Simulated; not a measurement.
**SrHg: a single-point run**

Wanted: a converged single-point run for SrHg, and a check of what comes out. The structure is shown as the input types it.

Method: DFT, PBEsol, PAW with the program's default frozen-core files, fully relativistic files with spin-orbit coupling; levels and slopes on a fine mesh.

## (1) The system as given

It takes space group Pm-3m (No. 221, cubic). The conventional cell has a = 3.922 Å, b = 3.922 Å, c = 3.922 Å, α = 90.00°, β = 90.00°, γ = 90.00°. Sr (site symmetry m-3m) has 8 Hg at 3.40 Å as nearest neighbours. Around Hg (site symmetry m-3m) lie 8 Sr at 3.40 Å.

Structure file:

```cif
data_structure
_symmetry_space_group_name_H-M 'P 1'
_symmetry_Int_Tables_number 1
_cell_length_a 3.9220
_cell_length_b 3.9220
_cell_length_c 3.9220
_cell_angle_alpha 90.000
_cell_angle_beta 90.000
_cell_angle_gamma 90.000
_cell_volume 60.33
loop_
_atom_site_label
_atom_site_type_symbol
_atom_site_fract_x
_atom_site_fract_y
_atom_site_fract_z
_atom_site_occupancy
Sr1 Sr 0.50000 0.50000 0.50000 1
Hg1 Hg 0.00000 0.00000 0.00000 1
```

## (2) Running it

input.yaml reads:

```yaml
crystal:
  lattice:
    - [3.9220317588, 0.0, 0.0]
    - [0.0, 3.9220317588, 0.0]
    - [0.0, 0.0, 3.9220317588]
  atoms:
    - { symbol: Sr, position: [0.5, 0.5, 0.5] }
    - { symbol: Hg, position: [0.0, 0.0, 0.0] }
kpoints:
  mp_grid: { grid: [10, 10, 10] }
scf:
  occupations: { method: fermi_dirac, width: 0.1 }
  max_iter: 100
hamiltonian:
  xc: pbesol
  pseudopotentials: { kind: paw_fr }
magnetization:
  noncollinear: true
  spin_orbit: true
output:
  forces: true
  stress: true
  eigenvalues: true
  eigenstates:
    nscf_kmesh: { grid: [10, 10, 10] }
    de_dk: true
    e_range: [-14, 14]
checkpoint:
  write: ck
  write_wavefunctions: false
basis:
  ecutrho_ratio: 1
```

Command:

```console
$ dft run input.yaml --threads 1 --pin off --max-ram 3072MiB --backend cpu --events-out ev --progress --plain --runs-dir out
```

What happens when this is run?

The run converged and reported no error, with warnings (cutoff below recommended). Its log warns: «basis.ecutrho_ratio = 1 (ecutrho = 420 eV) is below the records' recommended 1680 eV»

In the input, basis.ecutrho_ratio is 1. The density grid can't hold the products of the orbitals.

To check: delete basis.ecutrho_ratio (the default then holds).

Cost: of two timed runs behind this (inputs of 2 atoms), the shorter needed 68 s of wall time and the longer 70 s, on one thread of Arm Neoverse V1. Among them: PBEsol band structure with spin-orbit coupling, 70 s. The hosts were shared, and the program was a development build.
